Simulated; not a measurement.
# Sr₂Mg: strain energy, fitted

Sr₂Mg, I4/mmm, a = 4.210 Å, c = 14.487 Å. The structure is a Materials Project entry; whether it is the stable form wasn't checked. The program: PBE, PAW, 420 eV, Γ-centred 8×8×4 mesh on 6 atoms, Gaussian smearing 0.10 eV; no spin polarisation. Series: equal strain along all axes, cell held, atoms relaxed; x is the strain in per cent. y is the free energy over the unstrained cell, V0 = 42.792 Å³/atom.

```
x (%) y (meV/atom)
 -6.0             ?
 -4.0         33.45
 -2.0          7.69
  0.0          0.00
  2.0          7.71
  4.0         28.43
  6.0         60.01
```

Fit y = c2 x² + c3 x³ to the other rows, turn c2 into a modulus, and predict the missing energy.

Least squares on the rows shown. y = 1.9240 x² − 0.042205 x³. In eV per unit strain² c2 is 19.24; the stiffness is B for this strain (E = 9/2 B V0 ε², shape held): 2 × 19.24 × 160.2 / (9 × 42.792) = 16.0 GPa. The unstrained cell keeps some stress along the strain, worth a slope of 0.18 meV/atom per %, which the form leaves out. At x = -6.0 the fit asked for gives 78.38 meV/atom. The run gave 80.27 meV/atom, so the fit is 1.89 meV/atom too low, 2.4 % of the span of the series, against an rms of 0.28 meV/atom on the fitted rows. The row lies outside the fitted range. With a term in x⁴ added, a fit to the same known rows predicts 76.84 meV/atom, further off still.

Wall times with 6 atoms in the input, where recorded: PBE single point, 15 s; PBE relaxation (6 runs), 36 to 57 s each. They ran on one thread (processor not recorded). The times give a sense of scale, and aren't a controlled comparison. The program was a development build.
